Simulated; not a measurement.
## How AlGaN2 stores the work of compression

Theory: DFT LDA, scalar-relativistic, plane waves, PAW. (420 eV cutoff, 12×12×6 k-mesh, Gaussian smearing of 0.02 eV, no spin polarisation)

Reference structure (relaxed):

```
CELL_PARAMETERS angstrom
3.11940 0.00000 0.00000
-1.55970 2.70148 0.00000
0.00000 0.00000 5.05209
ATOMIC_POSITIONS crystal
Al 0.00000 0.00000 0.99952
Ga 0.66667 0.33333 0.49720
N 0.66667 0.33333 0.11284
N 0.00000 0.00000 0.62684
```

Cell and atoms were relaxed at each target pressure within the start's symmetry (P3m1), at zero temperature; other phases can be more stable under pressure. H = E + PV with P the target; E is the free energy at the smearing used, whose derivative the pressure is, per atom and counted from zero pressure.

| P (GPa) | V (Å³/atom) | E − E0 (meV) | H − H0 (meV) |
| --- | --- | --- | --- |
| 0 | 10.644 | 0.0 | 0.0 |
| 3 | 10.495 | 1.4 | 197.9 |
| 8 | 10.266 | 9.2 | 521.8 |
| 15 | 9.988 | 29.1 | 964.2 |
| 30 | 9.491 | 98.0 | 1875.1 |
| 60 | 8.757 | 299.8 | 3579.4 |

Q: Thermodynamics gives dH/dP = V along a relaxed path. Integrate V over P by the trapezoid rule and compare with the computed enthalpies.

A: With 1 eV/Å³ = 160.22 GPa, each step adds the mean volume times ΔP / 160.22:
| P (GPa) | ∫V dP (meV) | H − H0 (meV) | difference (meV) |
| --- | --- | --- | --- |
| 3 | 197.9 | 197.9 | 0.0 |
| 8 | 521.8 | 521.8 | 0.0 |
| 15 | 964.3 | 964.2 | 0.1 |
| 30 | 1876.1 | 1875.1 | 1.0 |
| 60 | 3584.5 | 3579.4 | 5.1 |

V(P) curves upward, so the trapezoid rule runs high; integrating a smooth curve through the same points (P as a polynomial of degree 4 in ln V) puts that excess at about 5.4 meV at 60 GPa, against the 5.1 meV found.

Q: At 60 GPa, how much of the enthalpy change is stored energy and how much is the PV term?

A: E rises by 300 meV/atom and PV is 60 × 8.757 / 160.22 = 3280 meV/atom, so PV makes 92 % of ΔH. So between rival structures at high pressure a small difference in volume can outweigh the difference in energy: 1 % of this volume is worth 32.8 meV/atom at this pressure.

Q: What bulk modulus do the lowest pressures give?

A: From the pressures that the runs reached, -3.05 GPa (10.807 Å³) and 3.01 GPa (10.495 Å³), B = −ΔP/Δln V = 6.06 / 0.0293 = 207 GPa, a mean over that range.

Q: The gap is 2.974 eV at -3.05 GPa and 3.191 eV at 3.01 GPa. What pressure coefficient and volume deformation potential follow?

A: dE_g/dP = 35.9 meV/GPa, and a_V = dE_g/d ln V = −B dE_g/dP = -7.42 eV. A gap that opens under pressure, with a_V of several eV below zero, is what an s-like antibonding conduction edge gives, since compression pushes it up. If the edges move to other points of the zone within the range, this is a mean of two slopes. Gaps are Kohn–Sham gaps over the whole zone.

Cost: 13 of the runs behind this (inputs of 4 atoms) took 5 to 27 s of wall time each (median 12 s), on one thread of Intel Xeon 6975P-C (Granite Rapids). Among them: LDA cell relaxation, 27 s. Launch command of the longest: `dft run input.yaml --threads 1 --pin off --max-ram 3072MiB --backend cpu --events-out ev --progress --plain --runs-dir out`. The hosts were shared, so the times are rough. The program was a development build.
